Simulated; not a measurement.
PbS with Se replacing S: Gradients around a point defect

Defect: Se replacing S, neutral cell, 54 atoms; a supercell of PbS (rock salt type, Fm-3m) built from an entry of the Crystallography Open Database (COD), with the ions relaxed around the defect (PBE).

Space group Fm-3m (No. 225); a = 17.7945 Å.

| site | Wyckoff | site symmetry | x | y | z |
| --- | --- | --- | --- | --- | --- |
| Pb1 | 32f | .3m | 0.3333 | 0.8333 | 0.8333 |
| Pb2 | 24e | 4m.m | 0.5000 | 0.0000 | 0.8305 |
| Pb6 | 48h | m.m2 | 0.8333 | 0.1667 | 0.0000 |
| Pb27 | 4a | m-3m | 0.0000 | 0.5000 | 0.5000 |
| Se | 4b | m-3m | 0.5000 | 0.0000 | 0.0000 |
| S29 | 48i | m.m2 | 0.6668 | 0.1668 | 0.0000 |
| S32 | 32f | .3m | 0.8333 | 0.1667 | 0.1667 |
| S42 | 24e | 4m.m | 0.0000 | 0.5000 | 0.3344 |

One atom of each set is listed; the run and its k-mesh use a cell of 54 atoms with edges of 12.58, 12.58, 12.58 Å.

Level of theory: DFT, PBE, plane waves and PAW, scalar-relativistic, 420 eV cutoff, Γ-centred 2×2×2 k-points, Fermi–Dirac smearing 0.01 eV.

V_zz is the principal component of the electric field gradient with the largest magnitude, η = (V_xx − V_yy)/V_zz and C_Q = eQV_zz/h.

Moments used: Q(33S) = -69.40 mb. A dash for C_Q marks nuclei without such a moment.

**Question.** What gradients do the nuclei at and around the defect feel?

**Answer.** The run is not spin-polarised.

| site | atoms alike | distance (Å) | to the next image (Å) | V_zz (10²¹ V/m²) | η | C_Q (MHz) |
| --- | --- | --- | --- | --- | --- | --- |
| Se | 1 | 0.00 | 12.58 | 0.00 | – | – |
| Pb2 | 6 | 3.02 | 10.67 | -5.26 | 0.00 | – |
| S29 | 12 | 4.20 | 8.38 | 0.29 | 0.94 | -0.490 |
| Pb1 | 8 | 5.14 | 8.90 | 0.085 | 0.00 | – |
| S42 | 6 | 5.95 | 9.37 | 0.079 | 0.00 | -0.132 |
| Pb6 | 12 | 6.63 | 6.63 | -0.22 | 0.05 | – |
| S32 | 8 | 7.26 | 7.26 | -0.031 | 0.00 | 0.051 |
| Pb27 | 1 | 8.90 | 8.90 | 0.00 | – | – |

In the pure host every site is cubic and has no gradient, so all of these come from the defect and its images; values under about 0.05 can also be noise of the relaxation.

The impurity has 6 Pb at 3.02 Å.

The defect repeats with the cell of 54 atoms, so it feels its images. Pb6, S32 and Pb27 lie about as near to a second image as to the first, so V_zz and η there (zeros too) aren't those beside a lone defect. The relaxation keeps the site symmetry m-3m of the start, so the impurity can't leave its site; a start off the site could end lower. Spin–orbit coupling is left out, which by the program's warning shifts gradients at and beside heavy atoms such as Pb by some per cent, and by up to a factor of two. With a gap of 0.3 eV on this mesh, small gradients can still move by 0.1 × 10²¹ V/m² or more as the k-mesh gets denser. Where η is near 1 the sign of V_zz means little.

Time and hardware: a run of the calculation behind this (54 atoms in its input) took 1.9 min of wall time on 4 threads of Arm Neoverse V2, with a peak memory of 6.9 GiB. Launch command: `dft run input.yaml --threads 4 --pin off --max-ram 8192MiB --backend cpu --events-out ev --progress --plain --runs-dir out`. The machine was shared with other jobs. The program was a development build.
